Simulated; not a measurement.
YAs: a sweep of one setting

```
Y As
1.0
     0.00000    2.89300    2.89300
     2.89300    0.00000    2.89300
     2.89300    2.89300    0.00000
Y As
1 1
Direct
  0.00000 0.00000 0.00000
  0.50000 0.50000 0.50000
```

Atom numbers follow the list: Y1, As2.

The cell is COD entry 9008767, as deposited and not checked against the literature; nothing was relaxed.

All numbers below come from DFT, PBE, all-electron LAPW, scalar-relativistic.

The runs use a Γ-centred 12×12×12 k mesh, Fermi–Dirac smearing of 0.05 eV, basis error target 0.25 meV/atom, no spin polarisation. One setting is then changed at a time.

```csv
filling,energy at zero smearing less the base's (meV/atom),P (GPa),cutoff chosen (eV)
Fermi–Dirac 0.05 eV (base),0.0,1.60,232
tetrahedron,-0.1,–,232
Gaussian 0.05 eV,0.2,1.60,232
Fermi–Dirac 0.01 eV,0.2,1.61,232
Fermi–Dirac 0.28 eV,?,1.58,232
Methfessel–Paxton 0.2 eV,-0.1,1.60,232
```

Problem. What belongs in the row "Fermi–Dirac 0.28 eV", column "energy at zero smearing less the base's (meV/atom)"?

Solution. 6.2.

Run times: 6 timed runs behind this (inputs of 2 atoms) took 26 to 32 s of wall time each (median 30 s), on one thread of Arm Neoverse V1 (where recorded). Some hosts were shared with other jobs. The program was a development build.
